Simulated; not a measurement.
# What is wrong with this input? (HfS3)

Someone meant to compute HfS3 with PBE, plane waves and PAW and wrote this input.

```yaml
crystal:
  lattice:
    - [5.1340115123, 0.0, 0.0]
    - [0.0, 3.59888445, 0.0]
    - [-1.205881944, 0.0, 9.0894540011]
  atoms:
    - { symbol: Hf, position: [0.28558485, 0.75, 0.65135954] }
    - { symbol: Hf, position: [0.71441515, 0.25, 0.34864046] }
    - { symbol: S, position: [0.87572904, 0.75, 0.17818478] }
    - { symbol: S, position: [0.12427096, 0.25, 0.82181522] }
    - { symbol: S, position: [0.23770236, 0.25, 0.44809899] }
    - { symbol: S, position: [0.76229764, 0.75, 0.55190101] }
    - { symbol: S, position: [0.52715722, 0.25, 0.82195145] }
    - { symbol: S, position: [0.47284278, 0.75, 0.17804855] }
basis:
  ecutwfc: 420
kpoints:
  mp_grid: { grid: [6, 8, 4] }
hamiltonian:
  xc: pbe
scf:
  occupations: { method: gaussian, width: 0.02 }
output:
  forces: true
  stress: true
  eigenvalues: true
magnetization:
  spin_orbit: true
```

Command:

```bash
dft run input.yaml --threads 2 --pin off --max-ram 5120MiB --backend cpu --events-out ev --progress --plain --runs-dir out
```

From the log:

```text
Error: inconsistent input (magnetization.spin_orbit, magnetization.noncollinear): true requires noncollinear: true — spin–orbit coupling acts on 2-spinor wavefunctions; set both flags
```

Task: Why did this happen?

Result: The fault is spin-orbit coupling without non-collinear spin. The coupling acts on two-component spinors. The cure is the spin-orbit key removed, as no coupling was intended (to keep it, non-collinear spin must be switched on).

The mended run converges, with a pressure of 2.15 GPa, a largest force of 0.461 eV/Å, a gap on the mesh of 1.11 eV.

The mended run took 24 s on 2 threads of Intel(R) Xeon(R) Processor @ 2.70GHz (shared host), peak memory 0.73 GiB.